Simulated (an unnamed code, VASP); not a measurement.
## GaAs in VASP and in the unnamed code

Contents of INCAR:

```
SYSTEM = GaAs
PREC     = Accurate       ! precision mode
ENCUT    = 600            ! plane-wave cutoff, eV
EDIFF    = 1E-7           ! SCF threshold, eV
ISMEAR   = -1             ! smearing method
SIGMA    = 0.05           ! smearing width, eV
LREAL    = .False.        ! projectors in reciprocal space
LASPH    = .True.         ! aspherical terms in the spheres
NELM     = 60             ! most SCF steps
ALGO     = Normal         ! electronic algorithm
ISIF     = 3              ! what is computed and relaxed
LWAVE    = .False.        ! write WAVECAR
LCHARG   = .False.        ! write CHGCAR
GGA      = B5             ! functional
ALDAX    = 1.0          
AGGAX    = 1.0          
AGGAC    = 1.0          
ALDAC    = 0.0          
IVDW     = 12             ! dispersion correction
VDW_S6   = 1.0          
VDW_S8   = 2.6996       
VDW_A1   = 0.4298       
VDW_A2   = 4.2359       
IBRION   = 2              ! ionic algorithm
NSW      = 60             ! ionic steps
EDIFFG   = -0.01          ! ionic threshold
```

Contents of KPOINTS:

```
regular mesh
0
Gamma
  8 8 4
  0 0 0
```

POSCAR

```
GaAs
1.0
    3.9935904432      0.0000000000      0.0000000000
   -1.9967952216      3.4585507761      0.0000000000
    0.0000000000      0.0000000000      6.5861091900
As Ga
2 2
Direct
    0.6666666667      0.3333333333      0.8740159000
    0.3333333333      0.6666666667      0.3740159000
    0.6666666667      0.3333333333      0.4999841000
    0.3333333333      0.6666666667      0.9999841000
```

input.yaml

```yaml
crystal:
  lattice:
    - [3.9935904432, 0.0, 0.0]
    - [-1.9967952216, 3.4585507761, 0.0]
    - [0.0, 0.0, 6.58610919]
  atoms:
    - { symbol: As, position: [0.6666666667, 0.3333333333, 0.8740159] }
    - { symbol: As, position: [0.3333333333, 0.6666666667, 0.3740159] }
    - { symbol: Ga, position: [0.6666666667, 0.3333333333, 0.4999841] }
    - { symbol: Ga, position: [0.3333333333, 0.6666666667, 0.9999841] }
hamiltonian:
  xc: blyp
  pseudopotentials: { kind: paw }
  dispersion: d3bj
kpoints:
  mp_grid: { grid: [8, 8, 4] }
scf:
  occupations: { method: fermi_dirac, width: 0.05 }
output:
  forces: true
  stress: true
relax:
  f_tol: 0.01
  max_steps: 40
  cell: { stress_tol: 0.05 }
```

Measurements of this composition are mostly on another form, of space group No. 216.

Alike in both runs: task relaxation of cell and atoms; functional BLYP; dispersion D3(BJ); k mesh 8 × 8 × 4; occupations fermi-dirac, width 0.05 eV; no spin polarisation.

|  | VASP | unnamed code |
| --- | --- | --- |
| version | VASP 6.6.1 | unnamed code |
| potentials or method | VASP PAW PBE potentials, release 64 (As, Ga_d) | unnamed-code PAW |
| plane-wave cutoff (eV) | 600 | 420 |
| valence electrons in the cell | 36 | 56 |

VASP gave:

```
relaxed volume (Å³/atom)                                     : 23.04
relaxed cell length with the largest relative difference (Å) : 4.009
```

Question: Estimate the unnamed code's values.

Answer: Relaxed volume (Å³/atom): 22.93; relaxed cell length with the largest relative difference (Å): 4.001.

The two sets of potentials don't hold the same shells in valence.

Caveats: the PAW data sets were made with another functional, which shifts forces and pressure a little (VASP); the plane-wave basis is chosen anew once the cell has moved, so the energies of steps on either side of that aren't comparable (unnamed code); the PAW data sets come from PBE, with cores solved anew for the run's functional, which leaves a small shift of forces and pressure (unnamed code). BLYP gaps usually lie below the measured ones, often by a third to a half.

Time and hardware:

- unnamed code: 24 s of wall time on 2 threads of an Intel Xeon at 2.5 GHz (Skylake/Cascade Lake), started by `dft run input.yaml --threads 2 --pin off --max-ram 5632MiB --backend cpu --events-out ev --progress --plain --runs-dir out`.

Each time is that of a single run on a host shared with other jobs, which can slow it. The unnamed code's time covers its whole relaxation, of 4 steps. The unnamed code was a development build. These times show the scale of the cost.
